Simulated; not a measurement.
Crystal: LaTe.

```
CELL_PARAMETERS angstrom
0.00000 3.21800 3.21800
3.21800 0.00000 3.21800
3.21800 3.21800 0.00000
ATOMIC_POSITIONS crystal
La 0.00000 0.00000 0.00000
Te 0.50000 0.50000 0.50000
```

| Property | Result |
| --- | --- |
| Program | unnamed code |
| Task | relaxation of cell and atoms |
| Functional | PBEsol0 |
| Potentials or basis | built-in PAW |
| Cutoff | 420 eV (not typed: the program's choice for these potentials) |
| k mesh | 4 × 4 × 4 |
| Occupations | fermi-dirac, width 0.05 eV |
| Spin | no spin polarisation |

At the start: volume 33.32 Å³/atom.

Question: Where does the relaxation end?

Answer: It ends after 4 steps and the volume is 32.66 Å³/atom (-2.0 %); space group Fm-3m (No. 225, to 0.05 Å).

Step by step:
| step | energy change (eV) | largest force (eV/Å) | volume (Å³) |
| --- | --- | --- | --- |
| 1 | 0.0000 | 0.0000 | 66.65 |
| 2 | -0.0015 | 0.0000 | 64.10 |
| 3 | -0.0059 | 0.0000 | 65.32 |
| 4 | -0.0057 | 0.0000 | 65.32 |

Final structure:
```xyz
2
Lattice="0.0000 3.1964 3.1964 3.1964 0.0000 3.1964 3.1964 3.1964 0.0000" Properties=species:S:1:pos:R:3 pbc="T T T"
La    0.0000    0.0000    0.0000
Te    3.1964    3.1964    3.1964
```

Caveat: the k mesh is coarse (spacing up to 0.42 Å⁻¹), so the values aren't converged, least of all with exact exchange; the magnetic or orbital state may not be the lowest; the plane-wave basis is chosen anew once the cell has moved, so the energies of steps on either side of that aren't comparable; the PAW data sets come from PBE, with cores solved anew for the run's functional, which leaves a small shift of forces and pressure.

Timing: the PBEsol0 cell relaxation behind this (2 atoms in its input) took 34 s (wall time) on one NVIDIA H100 GPU, with 2 threads of AMD EPYC 7R13 (Zen 3). The host was shared with other jobs. The program was a development build.
